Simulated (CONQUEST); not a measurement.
Crystal: Ti2SnC.

```xyz
16
Lattice="3.1702 0.0000 0.0000 0.0000 5.4909 0.0000 0.0000 0.0000 13.6952" Properties=species:S:1:pos:R:3 pbc="T T T"
Sn    0.0000    1.8303   10.2714
Sn    1.5851    4.5758   10.2714
Sn    0.0000    3.6606    3.4238
Sn    1.5851    0.9152    3.4238
Ti    0.0000    1.8303    1.1140
Ti    1.5851    4.5758    1.1140
Ti    0.0000    1.8303    5.7336
Ti    1.5851    4.5758    5.7336
Ti    0.0000    3.6606    7.9616
Ti    1.5851    0.9152    7.9616
Ti    0.0000    3.6606   12.5812
Ti    1.5851    0.9152   12.5812
C     0.0000    0.0000    6.8476
C     1.5851    2.7455    6.8476
C     0.0000    0.0000    0.0000
C     1.5851    2.7455    0.0000
```

The cell comes from a database or a generator and needn't be the stable form of this composition.

- Program: CONQUEST 1.3
- Task: single point
- Functional: PBE
- Potentials or basis: PseudoDojo NC PBE, DZP, grid cutoff 150 Ha
- k mesh: 8 × 5 × 2
- Occupations: fermi-dirac, width 0.05 eV
- Spin: no spin polarisation

On this cell: pressure 3.0 GPa; largest force 0.123 eV/Å; band gap on the k mesh none (metal or under the smearing width).

The same run follows on a disturbed copy (atoms moved at random, drawn with an rms of 0.05 Å):

```xyz
16
Lattice="3.1702 0.0000 0.0000 0.0000 5.4909 0.0000 0.0000 0.0000 13.6952" Properties=species:S:1:pos:R:3 pbc="T T T"
Sn    1.5788    4.5781   10.2363
Sn    3.1638    1.8327   10.2363
Sn    1.5627    0.9582    3.3889
Sn    3.1478    3.7036    3.3889
Ti    1.5651    4.5826    1.1214
Ti    3.1501    1.8371    1.1214
Ti    1.5218    4.5645    5.7236
Ti    3.1069    1.8190    5.7236
Ti    1.5559    0.9009    7.9598
Ti    3.1410    3.6464    7.9598
Ti    1.5739    0.8776   12.5947
Ti    3.1590    3.6231   12.5947
C     0.0202    5.4841    6.8490
C     1.6053    2.7386    6.8490
C     0.0133    5.4825   13.6682
C     1.5984    2.7370   13.6682
```

Question: What does the disturbed cell give?

Answer: The energy (extrapolated to zero smearing) moves by +9.3 meV/atom; pressure 3.3 GPa; largest force 0.982 eV/Å; band gap on the k mesh none (metal or under the smearing width).

Forces in eV/Å, atoms in the order of the input:
```
Sn  -0.012 -0.047  0.390
Sn  -0.012 -0.047  0.390
Sn  -0.016 -0.121  0.343
Sn  -0.016 -0.121  0.343
Ti   0.232 -0.101 -0.482
Ti   0.232 -0.101 -0.482
Ti   0.680  0.073  0.057
Ti   0.680  0.073  0.057
Ti   0.352  0.051 -0.281
Ti   0.352  0.051 -0.281
Ti   0.191  0.283 -0.385
Ti   0.191  0.283 -0.385
C   -0.976 -0.050 -0.092
C   -0.976 -0.050 -0.092
C   -0.456 -0.097  0.448
C   -0.456 -0.097  0.448
```

Stress tensor (GPa, compression positive):
```
 2.53 -0.02 -0.23
-0.02  2.77 -0.35
-0.23 -0.35  4.45
```

Caveats: the box holds several primitive cells, so bands are folded and the points are those of the box's own zone; the basis of atomic orbitals isn't converged, which shifts pressures, moduli and gaps.

Time and hardware: of two timed runs behind this (PBE single point), the shorter took 9.8 min of wall time and the longer 11 min, on one thread of Intel Xeon Platinum 8488C (Sapphire Rapids). Launch command: `OMP_NUM_THREADS=1 Conquest`. The hosts were shared with other jobs.
